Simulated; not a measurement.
# CsCaF3: the band gap up the ladder of functionals

The task here is to estimate one member of a computed series from the others.

Program: an electronic-structure code. PAW datasets, plane waves. The values are computed, spin-unpolarised, and not measurements.

### The structure to begin with

The cell was relaxed beforehand with r2SCAN.

Space group Pm-3m (No. 221), cubic; a = 4.516 Å in the conventional setting, 18.42 Å³ an atom. Near Cs stand 12 F at 3.19 Å; near Ca stand 6 F at 2.26 Å; near F stand 2 Ca at 2.26 Å and 4 Cs at 3.19 Å.

Coordinates:

```cif
data_structure
_symmetry_space_group_name_H-M 'P 1'
_symmetry_Int_Tables_number 1
_cell_length_a 4.5161
_cell_length_b 4.5161
_cell_length_c 4.5161
_cell_angle_alpha 90.000
_cell_angle_beta 90.000
_cell_angle_gamma 90.000
_cell_volume 92.11
loop_
_atom_site_label
_atom_site_type_symbol
_atom_site_fract_x
_atom_site_fract_y
_atom_site_fract_z
_atom_site_occupancy
Cs1 Cs 0.00000 0.00000 0.00000 1
Ca1 Ca 0.50000 0.50000 0.50000 1
F1 F 0.00000 0.50000 0.50000 1
F2 F 0.50000 0.00000 0.50000 1
F3 F 0.50000 0.50000 0.00000 1
```

The first run:

File input.yaml:

```yaml
crystal:
  lattice:
    - [4.5160916929, 0.0, 0.0]
    - [0.0, 4.5160916929, 0.0]
    - [0.0, 0.0, 4.5160916929]
  atoms:
    - { symbol: Cs, position: [0.0, 0.0, 0.0] }
    - { symbol: Ca, position: [0.5, 0.5, 0.5] }
    - { symbol: F, position: [0.0, 0.5, 0.5] }
    - { symbol: F, position: [0.5, 0.0, 0.5] }
    - { symbol: F, position: [0.5, 0.5, 0.0] }
kpoints:
  mp_grid: { grid: [6, 6, 6] }
  band_path:
    path:
      - [[0.0, 0.0, 0.0], [1.917291135025e-50, 0.5, -1.707850955821e-68], [0.5, 0.5, -6.396891633344e-35], [0.0, 0.0, 0.0], [0.5, 0.5, 0.5], [1.917291135025e-50, 0.5, -1.707850955821e-68]]
      - [[0.5, 0.5, 0.5], [0.5, 0.5, -6.396891633344e-35]]
    npoints: 10
hamiltonian:
  xc: pbe
scf:
  occupations: { method: fermi_dirac, width: 0.02 }
  n_extra_bands: 5
output:
  forces: true
  stress: true
  eigenvalues: true
```

On the command line:

```console
$ dft run input.yaml --threads 2 --pin off --max-ram 29491MiB --backend cpu --events-out ev --progress --plain --runs-dir out
```

Steps of the session up to this table: PBE band path; r2SCAN; HSE06 at the same geometry; PBE+SOC; PBE0 at the same geometry; LDA; DDH-PBE0 at the same geometry; LC-ωPBE at the same geometry.

One of the session's tables, all rows but one given; the rest of the session is left out.

| level | gap (eV) |
| --- | --- |
| PBE | 7.20 |
| r2SCAN | 8.05 |
| HSE06 | 9.24 |
| PBE+SOC | 7.17 |
| PBE0 | 9.99 |
| LDA | 6.85 |
| DDH-PBE0 | ? |
| LC-ωPBE | 14.85 |

Q: Estimate the row for DDH-PBE0 from the others.

**Answer.** gap (eV): 11.96. In the column «gap (eV)» it lies between PBE0 (9.99) and LC-ωPBE (14.85).

Meshes: PBE 6×6×6, r2SCAN 6×6×6, HSE06 4×4×4, PBE+SOC 6×6×6, PBE0 4×4×4, LDA 6×6×6, DDH-PBE0 4×4×4, LC-ωPBE 4×4×4.

In words: The gap runs from 6.85 eV (LDA) to 14.85 eV (LC-ωPBE). Against HSE06, PBE is short by 2.04 eV, at 78 % of it, and r2SCAN 87 %. PBE0 lies 0.75 eV above HSE06, which differs from it by screening the long-range exchange. The levels disagree on whether the gap is direct.

Limits of these values: Warnings in the runs' records: stress scf threshold loose, stress exchange threshold loose.

Cost: 8 timed runs behind this (inputs of 5 atoms) took 1.7 s to 2.3 min of wall time each (median 57 s), on 2 threads of AMD EPYC 7R13 (Zen 3), plus one NVIDIA H100 GPU for 5 of the runs. For example: LDA single point, 1.7 s on 2 threads; PBE band structure, 2.9 s on 2 threads; r2SCAN single point, 4.2 s on 2 threads; HSE06 single point, 77 s on one NVIDIA H100 GPU, with 2 threads; LC-wPBE single point, 88 s on one NVIDIA H100 GPU, with 2 threads; PBE0 single point, 95 s on one NVIDIA H100 GPU, with 2 threads. Each time covers all that its run computed. The hosts were shared with other jobs. The program was a development build.
